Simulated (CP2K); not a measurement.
## FeO (Wuestite) under changes of volume

One of the cells (10.013 Å³/atom); the others are scaled copies at fixed shape and fractional positions:

```
CELL_PARAMETERS angstrom
3.04820 0.00000 0.00000
1.52410 2.63982 0.00000
1.52410 0.87994 2.48884
ATOMIC_POSITIONS crystal
Fe 0.00000 0.00000 0.00000
O 0.50000 0.50000 0.50000
```

* Program: CP2K 2026.2
* Functional: PBE
* Potentials or basis: POTENTIAL_UZH Fe GTH-PBE-q16, O GTH-PBE-q6; TZVP-MOLOPT-PBE-GTH basis
* Density cutoff: 8163 eV
* k mesh: 11 × 11 × 11
* Occupations: fermi-dirac, width 0.05 eV
* Spin: collinear spin, ferromagnetic start
* Starting moments: [3.0, 0.0] μB

| volume (Å³/atom) | energy over the lowest point (meV/atom) | pressure (GPa) |
| --- | --- | --- |
| 9.413 | 24.56 | 13.6 |
| 9.613 | ? | ? |
| 9.813 | 2.77 | 4.3 |
| 10.013 | 0.00 | 0.3 |
| 10.214 | 1.91 | -3.2 |
| 10.414 | 8.02 | -6.4 |
| 10.614 | 17.91 | -9.2 |

**Question.** What does the run at 9.613 Å³/atom give?

**Answer.** Energy over the lowest point 10.75 meV/atom; pressure 8.7 GPa.

Worked out: A Birch-Murnaghan fit of order 3 (a polynomial in V^(-2/3)) to the other rows has its minimum at 10.03 Å³/atom with B0 = V·E''(V) = 186 GPa and B' = 4.4. It gives 10.76 meV/atom at 9.613 Å³/atom, against the run's 10.75, and -dE/dV = 8.6 GPa, against 8.7.

Energies are extrapolated to zero smearing.

Caveats: the basis of atomic orbitals isn't converged, which shifts pressures, moduli and gaps; a cell with one magnetic atom can't hold antiferromagnetic order, which such compounds often take.

Timing: 7 timed runs behind this (PBE single point; inputs of 2 atoms) needed 67 to 88 s of wall time each (median 77 s), on 2 threads of AMD EPYC 9R45 (Zen 5). Launch command: `OMP_NUM_THREADS=2 cp2k.psmp -i feo_eos.inp -o feo_eos.out`. The hosts were shared, so the times are rough.
